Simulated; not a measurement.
Debugging a phonon calculation by finite displacements of TiSe₂, space group P-3m1 (the DFT code, driven from Python).

`tise2.py`:
```python
'''Lattice dynamics of TiSe2 in a supercell.'''

from pathlib import Path
import logging
import sys
import warnings

import dft as az
from ase import Atoms
import numpy as np

logging.basicConfig(stream=sys.stdout, format='%(levelname)s %(message)s')
logger = logging.getLogger('run')
logger.setLevel(logging.INFO)


def main() -> None:
    warnings.simplefilter('ignore', az.DeckWarning)

    atoms = Atoms(
        ['Ti', 'Se', 'Se'],
        scaled_positions=[
            [0.0, 0.0, 0.0],
            [1 / 3, 2 / 3, 0.2552],
            [2 / 3, 1 / 3, 0.7448],
        ],
        cell=[
            [3.536, 0.0, 0.0],
            [-1.768, 3.062266, 0.0],
            [0.0, 0.0, 6.004],
        ],
        pbc=True,
    )
    cell = az.Crystal.from_ase(atoms)

    # the cell itself: zone-centre modes alone
    job = cell.calculation()
    job = job.functional(exchange='pbesol', correlation='pbe')
    job = job.pseudopotentials('nc')
    job = job.accuracy('low')
    job = job.occupations('fixed').eigensolver('auto', full_accuracy=True)
    job = job.kpoints(6, 6, 3).phonons('fd', supercell=1)
    out = job.run(runs_dir='phonon_runs')
    folder = Path(out.output_folder) / 'results'
    ph = out.phonons

    for mode, w in enumerate(ph.gamma_omega_inv_cm, start=1):
        logger.info(f'Gamma mode {mode:2d}: {w:8.1f} 1/cm  {w / 33.35641:7.3f} THz')
    logger.info(f'{ph.n_members} displaced supercells, sum-rule residual {ph.asr_residual_pre_ev_ang2:.1e} eV/A^2')
    optical = np.sort(ph.gamma_omega_inv_cm)
    print('imaginary modes at Gamma:', int((optical < -10).sum()), '- highest mode', round(float(optical[-1]), 1), '1/cm')


if __name__ == '__main__':
    main()
```

```console
$ python tise2.py
RunWarning: iter 1: σ=0 fill of 22 bands saw a band overlap (occupied 8.8444 eV > unoccupied 8.5526 eV) — on an unconverged iterate often a transient of an unconverged empty band; one that stands at [...]
RunWarning: the bands overlap at the fill by count (22 filled at each k-point of a channel): the highest filled level, 10.439896 eV at k-index 0, stands 0.5222 eV over the lowest empty one, 9.917688 [...]
RunWarning: on the 20×20×10 q-mesh 1812 entries of the irreducible table, 4.631e0 modes per cell, the lowest at -463.24 cm⁻¹, stand at or below zero and are read as no rigid motion or as one in [...]
INFO Gamma mode  1:   -463.2 1/cm  -13.888 THz
INFO Gamma mode  2:   -463.2 1/cm  -13.888 THz
INFO Gamma mode  3:      0.0 1/cm    0.000 THz
INFO Gamma mode  4:      0.0 1/cm    0.000 THz
INFO Gamma mode  5:      0.0 1/cm    0.000 THz
INFO Gamma mode  6:    135.8 1/cm    4.071 THz
INFO Gamma mode  7:    135.8 1/cm    4.071 THz
INFO Gamma mode  8:    190.0 1/cm    5.697 THz
INFO Gamma mode  9:    256.7 1/cm    7.697 THz
INFO 3 displaced supercells, sum-rule residual 1.6e-02 eV/A^2
imaginary modes at Gamma: 2 - highest mode 256.7 1/cm
```
(Warnings from the package without file and line, shortened, repeats left out.)

The script ran to its end, but the result can't be trusted. Why?

The fault: fixed occupations, though the bands overlap at this level of theory. The change:

```diff
--- before
+++ after
@@ -40,3 +40,3 @@
     job = job.accuracy('low')
-    job = job.occupations('fixed').eigensolver('auto', full_accuracy=True)
+    job = job.occupations('fermi_dirac', width=0.05).eigensolver('auto', full_accuracy=True)
     job = job.kpoints(6, 6, 3).phonons('fd', supercell=1)
```

The mended script runs so:

Running `python tise2.py` prints:
```text
INFO Gamma mode  1:      0.0 1/cm    0.000 THz
INFO Gamma mode  2:      0.0 1/cm    0.000 THz
INFO Gamma mode  3:      0.0 1/cm    0.000 THz
INFO Gamma mode  4:    134.8 1/cm    4.040 THz
INFO Gamma mode  5:    134.8 1/cm    4.040 THz
INFO Gamma mode  6:    187.9 1/cm    5.632 THz
INFO Gamma mode  7:    187.9 1/cm    5.632 THz
INFO Gamma mode  8:    192.7 1/cm    5.777 THz
INFO Gamma mode  9:    289.7 1/cm    8.686 THz
INFO 3 displaced supercells, sum-rule residual 1.9e-04 eV/A^2
imaginary modes at Gamma: 0 - highest mode 289.7 1/cm
```

What to keep in mind:
- The settings weren't tested for convergence.
- Spin is left out of this run.
- The cell isn't relaxed first, so the values belong to this volume.
- For a metal this k-point mesh is coarse: on a finer one energies can move by several to tens of meV an atom and pressures by half a GPa or more, differences at one mesh by less.
- No non-analytic term is added, so at the zone centre the longitudinal optical modes of a polar crystal aren't split off.
- The structure is a deposited one; some such entries were measured under pressure or heat, so a shift against it needn't be the functional's error alone.
- The structure is taken as given and the supercell is small; imaginary modes can come from an unrelaxed or unstable start.
- Finished in 85 s on 1 thread of Arm Neoverse V1, on a shared host, peak memory 0.56 GiB.
